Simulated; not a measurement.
**NbH: one atom moved over a plane**

The calculation used DFT PBEsol, scalar-relativistic, plane waves, PAW. Settings: plane waves to 420 eV, k-mesh 20×20×20 (Γ-centred), Gaussian smearing 0.15 eV. No spin polarisation. Energies are free energies at this smearing, counted from the undisturbed cell; pressure is positive in compression.

Zero of the scan (as given, not relaxed at this level; it stands at -7.5 GPa, and it needn't be the usual structure):

```xyz
2
Lattice="-1.6070 1.6070 1.9843 1.6070 -1.6070 1.9843 1.6070 1.6070 -1.9843" Properties=species:S:1:pos:R:3 pbc="T T T"
Nb    0.0000    0.0000    0.0000
H     0.0000    0.0000    1.9843
```

Atom 2 (H) is moved by p along (0.707, 0.707, 0.000) and q along (0.000, 0.000, 1.000) (Å), all else fixed. Points are written (p, q).

p was sampled at -0.450, -0.225, 0.000, 0.225, 0.450 and q at -0.450, -0.225, 0.000, 0.225, 0.450.

Question: Where on the computed points is the energy highest, and how high?

Answer: At (0.000, -0.450), (0.000, 0.450): 1.13 eV/cell.

Question: Away from (0, 0), which computed point is lowest?

Answer: (-0.225, 0.000), (0.225, 0.000): 0.01 eV/cell.

The map, in eV/cell:

```
 p \ q  -0.450  -0.225  0.000  0.225  0.450
-0.450    0.80    0.26   0.13   0.26   0.80
-0.225    1.01    0.21   0.01   0.21   1.01
 0.000    1.13    0.24   0.00   0.24   1.13
 0.225    1.01    0.21   0.01   0.21   1.01
 0.450    0.80    0.26   0.13   0.26   0.80
```

Timing: 9 of the runs behind this (PBEsol single point; inputs of 2 atoms) needed 2.3 to 11 s of wall time each (median 5.7 s), on one thread (processor not recorded). The program was a development build.
